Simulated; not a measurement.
The cell is TiNCl (started from an entry of an open crystallographic database); cell and atoms were relaxed with r2SCAN+rVV10. It is orthorhombic, Pmmn (No. 59); conventional cell a = 3.254 Å, b = 3.922 Å, c = 7.800 Å, 16.59 Å³ an atom. Ti has 4 N at 1.99–2.00 Å and 2 Cl at 2.45 Å and 4 Ti at 2.98 Å; N has 4 Ti at 1.99–2.00 Å; Cl has 2 Ti at 2.45 Å.

```cif
data_structure
_symmetry_space_group_name_H-M 'Pmmn:1'
_symmetry_Int_Tables_number 59
_cell_length_a 3.2541
_cell_length_b 3.9219
_cell_length_c 7.8005
_cell_angle_alpha 90.000
_cell_angle_beta 90.000
_cell_angle_gamma 90.000
_cell_volume 99.55
loop_
_atom_site_label
_atom_site_type_symbol
_atom_site_symmetry_multiplicity
_atom_site_Wyckoff_symbol
_atom_site_fract_x
_atom_site_fract_y
_atom_site_fract_z
_atom_site_occupancy
Ti1 Ti 2 b 0.00000 0.50000 0.09910 1
N1 N 2 a 0.50000 0.50000 0.95212 1
Cl1 Cl 2 a 0.50000 0.50000 0.33354 1
```

The questions ask for values computed with an electronic-structure code on this geometry. The values are computed, spin-unpolarised, and not measurements.

Given (8×6×4 mesh): The PBE gap is direct at Γ: 0.61 eV. A second conduction valley, at Z, lies only 0 meV higher, so their order isn't settled.

(1) What does LDA give for the gap (8×6×4 mesh)?

(2) How does the gap change from PBE to HSE06 (4×4×2)?

(3) Order these levels by the gap that they give, smallest first.
A. HSE06
B. r2SCAN
C. PBE0
D. LDA
E. PBE

(4) What are ε∞ and the Born charges with PBE?

## Answers

(1) LDA gives a direct gap of 0.52 eV at Γ. A second conduction valley, at Z, lies only 0 meV higher, so their order isn't settled. The gap differs by -0.09 eV from PBE's.

(2) HSE06 gives a direct gap of 1.62 eV at Γ. A second conduction valley, at Z, lies only 0 meV higher, so their order isn't settled. The gap differs by +1.01 eV from PBE's.

(3) D (0.52 eV), E (0.61 eV), B (0.88 eV), A (1.62 eV), C (2.31 eV).

(4) The clamped-ion dielectric constant comes out as 11.5, 9.8 and 4.2 along x, y and z. Born charges, averaged over directions: Ti +5.44, N -4.30, Cl -1.14 e. The program warns that the response isn't settled on this k mesh.

The meshes of the hybrids are coarse, so their gaps aren't converged to the digits shown.

Time and hardware: 8 timed runs behind this (inputs of 6 atoms) took 6.9 s to 3.8 min of wall time each (median 61 s), on 2 threads of AMD EPYC 7R13 (Zen 3), plus one NVIDIA H100 GPU for 2 of the runs. For example: LDA single point, 6.9 s on 2 threads; PBE band structure, 10 s on 2 threads; r2SCAN single point, 15 s on 2 threads; r2SCAN+rVV10 relaxation, 93 s on 2 threads; HSE06 single point, 1.8 min on one NVIDIA H100 GPU, with 2 threads; PBE0 single point, 2 min on one NVIDIA H100 GPU, with 2 threads. The times give a sense of scale, and aren't a controlled comparison. The hosts were shared, so the times are rough. The program was a development build.
